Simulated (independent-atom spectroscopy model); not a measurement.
Calculated thin-foil intensities (RBEB ionisation, xraylib yields and rates) for an ideal detector. Only a fixed set of main lines is modelled (Kα, Kβ; from Sc Lℓ, Lη, Lα, Lβ1-4,6,15, Lγ1-3; from Gd Mα and Mβ, which are rough), and Siegbahn partners within 80 eV are merged at their weighted mean. Lines under 0.5 % are left out. Conditions: 100 keV beam, spectrum up to 20 keV.

Question: Every element of the compound shows at least one peak. Which elements are present, and in what ratio?

```
energy (keV)  relative intensity
       0.884                 1.4
       1.012                24.1
       1.035                 9.4
       1.107                 1.3
       1.293                 4.3
       1.339                 1.6
       1.481               100.0
       1.523                0.50
       1.526                42.9
       1.598                 5.8
       3.313                46.2
       3.590                 5.3
       8.631                19.4
       9.572                 2.7
      11.908                58.2
      13.290                 8.9
      13.469                0.67
```

In this model the signal per atom, relative to the largest, is 0.963 for the peak at 1.012, 1.00 for the peak at 1.481, 0.924 for the peak at 3.313.

Answer: K₂ZnBr₄. Assignments: 0.884 Zn Lℓ, 1.012 Zn Lα1,2, 1.035 Zn Lβ1, 1.107 Zn Lβ3,4, 1.293 Br Lℓ, 1.339 Br Lη, 1.481 Br Lα1,2, 1.523 Br Lβ6, 1.526 Br Lβ1, 1.598 Br Lβ3,4, 3.313 K Kα1,2, 3.590 K Kβ1,3, 8.631 Zn Kα1,2, 9.572 Zn Kβ1,3, 11.908 Br Kα1,2, 13.290 Br Kβ1,3, 13.469 Br Kβ2. Intensity over signal per atom gives Zn 24.1/0.963 ≈ 25, Br 100.0/1.00 ≈ 100, K 46.2/0.924 ≈ 50, in the ratio 1 : 4 : 2.
